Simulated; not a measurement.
# A run on InGaP₂ that went wrong

The input below was meant for crystalline InGaP₂, with PBEsol, plane waves and PAW.

```yaml
crystal:
  lattice:
    - [3.8311789158, 2.2119321783, 12.5370958538]
    - [-3.8311789158, 2.2119321783, 12.5370958538]
    - [0.0, -4.4238643567, 12.5370958537]
  atoms:
    - { symbol: In, position: [0.500247, 0.500247, 0.500247] }
    - { symbol: Ga, position: [0.000219, 0.000219, 0.000219] }
    - { symbol: P, position: [0.119575, 0.119575, 0.119575] }
    - { symbol: P, position: [0.629958, 0.629958, 0.629958] }
basis:
  ecutwfc: 420
kpoints:
  mp_grid: { grid: [3, 3, 3] }
hamiltonian:
  xc: pbesol
scf:
  occupations: { method: gaussian, width: 0.1 }
  max_iter: 72
output:
  forces: true
  stress: true
  eigenvalues: true
```

Command:

```bash
dft run input.yaml --threads 1 --pin off --max-ram 2560MiB --backend cpu --events-out ev --progress --plain --runs-dir out
```

From the log (HF is the Harris–Foulkes energy, dr2 the density residual in eV):

```text
Crystal: 4 atoms, lattice volume = 637.459 Å³
Basis set: ecut = 420 eV, 12467 PW (Γ), FFT grids on a1−a3, a2−a3, a3, exchange–correlation on 108×108×180 points (8 copies of the dense FFT grid, shifted against one another)
Bands: 22, of which v1, the nominal top of the filled ones, is band 18 counted from 1 (17 counted from 0)
Symmetry: 6 space group operations
Space group: R3m (ITA 160), of the structure as read, at distance tolerance 8.6e-5 Å
k-points: 6 of 27 (time reversal used)
PAW frozen core: In, regenerated for the run's functional, and the local potential with it (the file was generated under x = pbe(κ = 0.804, μ = 0.2195), c = pbe(β = 0.0667))
PAW frozen core: Ga, regenerated for the run's functional, and the local potential with it (the file was generated under x = pbe(κ = 0.804, μ = 0.2195), c = pbe(β = 0.0667))
PAW frozen core: P, regenerated for the run's functional, and the local potential with it (the file was generated under x = pbe(κ = 0.804, μ = 0.2195), c = pbe(β = 0.0667))
Initial density: superposition of atomic densities, corrected by the library's trained network
SCF iter   1: HF=-10736.717427 eV  Δρ=2.53e-2  dr2=3.39e1
SCF iter   2: HF=-10761.655860 eV  Δρ=4.64e-2  dr2=1.25e2  recentre
SCF iter   3: HF=-10739.512089 eV  Δρ=3.41e-2  dr2=5.42e1
SCF iter   4: HF=-10738.526638 eV  Δρ=3.02e-2  dr2=4.45e1
   ...
SCF iter  22: HF=-10735.414828 eV  Δρ=4.44e-6  dr2=5.73e-7
SCF iter  23: HF=-10735.414828 eV  Δρ=7.27e-6  dr2=4.43e-7
SCF iter  24: F=-10735.414828 eV  HF=-10735.414828 eV  Δρ=2.28e-6  dr2=7.68e-8
SCF 1 converged in 24 iterations: F = -10735.414828 eV  dr2 = 7.68e-8
SCF converged after 24 iterations
Free energy (F): -10735.414828 eV
E sigma→0 (E₀):  -10735.310562 eV
Entropy (-TS):   -0.208534 eV (-52.133 meV/atom)
Fermi energy:    -2.547089 eV
--- Forces (eV/Å), atoms counted from 1 ---
  atom   1  In     0.00000000     0.00000000    -0.08871437
  atom   2  Ga    -0.00000000    -0.00000000     0.12135747
  atom   3  P      0.00000000     0.00000000    -0.02897239
  atom   4  P      0.00000000     0.00000000    -0.00368424
--- Stress (GPa, compression-positive) ---
       -0.951411      -0.000000       0.000000
       -0.000000      -0.951411       0.000000
        0.000000       0.000000      -1.007370
  P = ⅓ Tr σ = -0.9701 GPa (-9.701 kbar)
```

Task: The run finished without an error. What is wrong all the same?

Result: The fault is lattice vectors in bohr read as angstrom. Every length is 1.89 times too long, so the atoms are nearly free. The cure is the vectors in angstrom.

Fix (which also takes the mesh and smearing and iteration limit of the reference run):

```diff
 crystal:
   lattice:
-    - [3.8311789158, 2.2119321783, 12.5370958538]
-    - [-3.8311789158, 2.2119321783, 12.5370958538]
-    - [0.0, -4.4238643567, 12.5370958537]
+    - [2.0273717651, 1.1705036343, 6.6343427726]
+    - [-2.0273717651, 1.1705036343, 6.6343427726]
+    - [0.0, -2.3410072687, 6.6343427726]
 kpoints:
-  mp_grid: { grid: [3, 3, 3] }
+  mp_grid: { grid: [12, 12, 12] }
 scf:
-  occupations: { method: gaussian, width: 0.1 }
-  max_iter: 72
+  occupations: { method: gaussian, width: 0.02 }
```

With the mended input the run converges and gives a pressure of -2.60 GPa, a largest force of 0.057 eV/Å, a gap on the mesh of 0.48 eV. The faulty run's energy lay 3.61 eV per atom higher.

The mended run took 27 s on 1 thread of Intel(R) Xeon(R) 6975P-C (Granite Rapids), with other jobs on the host, peak memory 0.61 GiB.